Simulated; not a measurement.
**Te2Pd (P-3m1): equation of state with a fit from a Python script**

Where is the equilibrium volume of Te2Pd (P-3m1), and how stiff is it? A script is to give an equation of state with a fit; the system is Te2Pd (P-3m1).

The COD entry's cell or inner coordinates are ideal or old and differ from later refinements, so a difference from it is no clean test against experiment.

Computed with an electronic-structure code through its Python package. Level of theory: DFT LDA, plane waves, PAW.

## 1. Starting point

It takes space group P-3m1 (No. 164, trigonal). Conventional cell: a = 4.037 Å, b = 4.037 Å, c = 5.126 Å, α = 90.00°, β = 90.00°, γ = 120.00°. Around Te (site symmetry 3m) lie 3 Pd at 2.66 Å. Around Pd (site symmetry -3m) lie 6 Te at 2.66 Å.

The script holds or builds the structure itself.

## 2. The code

Contents of eos_te2pd.py:

```python
"""Bulk modulus of Te2Pd from an E(V) curve."""

import logging
import sys

import dft as az
import numpy as np
from pymatgen.analysis.eos import EOS

logging.basicConfig(stream=sys.stdout, format="[%(levelname)s] %(message)s")
logger = logging.getLogger("dft_job")
logger.setLevel(logging.INFO)

VECTORS = np.array([
    [4.0365, 0.0, 0.0],
    [-2.01825, 3.495712, 0.0],
    [0.0, 0.0, 5.1262],
])
SITES = [
    ("Te", (1 / 3, 2 / 3, 0.25)),
    ("Te", (2 / 3, 1 / 3, 0.75)),
    ("Pd", (0.0, 0.0, 0.0)),
]


def on_lattice(cell):
    crystal = az.Crystal(lattice=az.Lattice.of(cell))
    for symbol, position in SITES:
        crystal = crystal.atom(symbol, position)
    return crystal

# scale the volume, keep shape and fractions
volumes, energies = [], []
for scale in np.linspace(0.9, 1.1, 9):
    cell = VECTORS * scale ** (1 / 3)
    model = on_lattice(cell).calculation()
    model = model.functional(az.Functional.LDA).occupations("Fermi-Dirac", width=0.1)
    model = model.eigensolver("davidson")
    model = model.scf(max_iterations=150)
    model = model.basis(500).kpoints(10, 10, 7)
    report = model.run(threads=1, backend="cpu").report
    volumes.append(abs(np.linalg.det(cell)) / len(SITES))
    energies.append(report["free_energy_ev"] / len(SITES))
    logger.info(f"V = {volumes[-1]:8.4f} A^3/atom  F = {energies[-1]:.5f} eV/atom")

for form in ["vinet", "murnaghan", "birch_murnaghan"]:
    fit = EOS(eos_name=form).fit(volumes, energies)
    logger.info(f"{form:18s} V0 {fit.v0:8.4f} A^3/atom  B0 {fit.b0_GPa:7.1f} GPa  B1 {fit.b1:5.2f}")
```

## 3. The input behind the calls

The package turns the script's settings into the engine's input (first run):

```yaml
crystal:
  lattice:
    - [3.8971979009606246, 0.0, 0.0]
    - [-1.9485989504803123, 3.3750728276385153, 0.0]
    - [0.0, 0.0, 4.949291683365379]
  atoms:
    - { symbol: Te, position: [0.3333333333333333, 0.6666666666666666, 0.25] }
    - { symbol: Te, position: [0.6666666666666666, 0.3333333333333333, 0.75] }
    - { symbol: Pd, position: [0.0, 0.0, 0.0] }
basis:
  ecutwfc: 500.0
kpoints:
  mp_grid:
    grid: [10, 10, 7]
hamiltonian:
  xc: lda
scf:
  max_iter: 150
  occupations:
    method: fermi_dirac
    width: 0.1
  eigensolver:
    kind: davidson
```

## 4. Launch

Started as:

```bash
$ python eos_te2pd.py
```

Standard output:

```text
[INFO] V =  21.6999 A^3/atom  F = -6833.26563 eV/atom
[INFO] V =  22.3027 A^3/atom  F = -6833.31019 eV/atom
[INFO] V =  22.9054 A^3/atom  F = -6833.34004 eV/atom
[INFO] V =  23.5082 A^3/atom  F = -6833.35723 eV/atom
[INFO] V =  24.1110 A^3/atom  F = -6833.36348 eV/atom
[INFO] V =  24.7138 A^3/atom  F = -6833.36030 eV/atom
[INFO] V =  25.3165 A^3/atom  F = -6833.34900 eV/atom
[INFO] V =  25.9193 A^3/atom  F = -6833.33070 eV/atom
[INFO] V =  26.5221 A^3/atom  F = -6833.30640 eV/atom
[INFO] vinet              V0  24.1951 A^3/atom  B0    98.4 GPa  B1  4.97
[INFO] murnaghan          V0  24.1969 A^3/atom  B0    97.8 GPa  B1  4.89
[INFO] birch_murnaghan    V0  24.1956 A^3/atom  B0    98.2 GPa  B1  4.95
```

Wall time 79 s (1 thread of Arm Neoverse V2, shared host); peak memory 0.56 GiB.

## 5. What changed from run to run

The engine's inputs for some of the other runs:

Run 2, against run 1:

```diff
@@ -3,3 +3,3 @@
-    - [3.8971979009606246, 0.0, 0.0]
-    - [-1.9485989504803123, 3.3750728276385153, 0.0]
-    - [0.0, 0.0, 4.949291683365379]
+    - [3.9329540074261535, 0.0, 0.0]
+    - [-1.9664770037130768, 3.406038528231808, 0.0]
+    - [0.0, 0.0, 4.994700565556285]
```

Run 3, against run 1:

```diff
@@ -3,3 +3,3 @@
-    - [3.8971979009606246, 0.0, 0.0]
-    - [-1.9485989504803123, 3.3750728276385153, 0.0]
-    - [0.0, 0.0, 4.949291683365379]
+    - [3.968071526362176, 0.0, 0.0]
+    - [-1.984035763181088, 3.436451195729611, 0.0]
+    - [0.0, 0.0, 5.039298466106227]
```

Run 6, against run 1:

```diff
@@ -3,3 +3,3 @@
-    - [3.8971979009606246, 0.0, 0.0]
-    - [-1.9485989504803123, 3.3750728276385153, 0.0]
-    - [0.0, 0.0, 4.949291683365379]
+    - [4.0698610170089395, 0.0, 0.0]
+    - [-2.0349305085044698, 3.524603492008015, 0.0]
+    - [0.0, 0.0, 5.168567210551523]
```

## 6. What each run gave

The 9 runs, in the order started:

```
run  volume (Å³/atom)  energy from run 5 (meV/atom)  SCF cycles  CPU time (s)
  1            21.700                         97.84           7           7.3
  2            22.303                         53.29           8           8.1
  3            22.905                         23.43           8           9.4
  4            23.508                          6.25           6           8.4
  5            24.111                          0.00           6           8.4
  6            24.714                          3.18           6           8.5
  7            25.317                         14.48           6           8.5
  8            25.919                         32.77           6           8.7
  9            26.522                         57.08           6           8.8
```

Energies are free energies F = E - TS of the smeared occupations. 

## 7. What came out

```
                      quantity           value
                 runs compared               9
               range of energy  97.84 meV/atom
lowest point, volume (Å³/atom)          24.111
      equilibrium volume (fit)   24.20 Å³/atom
            bulk modulus (fit)          98 GPa
```

A third-order Birch-Murnaghan fit through the 9 points has its minimum at 24.20 Å³ an atom, 0.4 % above the typed cell, with a bulk modulus of 98 GPa and dB/dP = 4.9. From that minimum the energy rises by 97.9 meV an atom on the compressed side and 57.2 meV on the expanded side. No spin polarisation was allowed. Shape and fractional positions are held along the curve, so the bulk modulus is an upper value where they are free to relax, by a factor of two or more in layered or hydrogen-bonded cells. Of the deposited cell: the entry's cell lengths or inner coordinates differ somewhat from later room-temperature determinations.
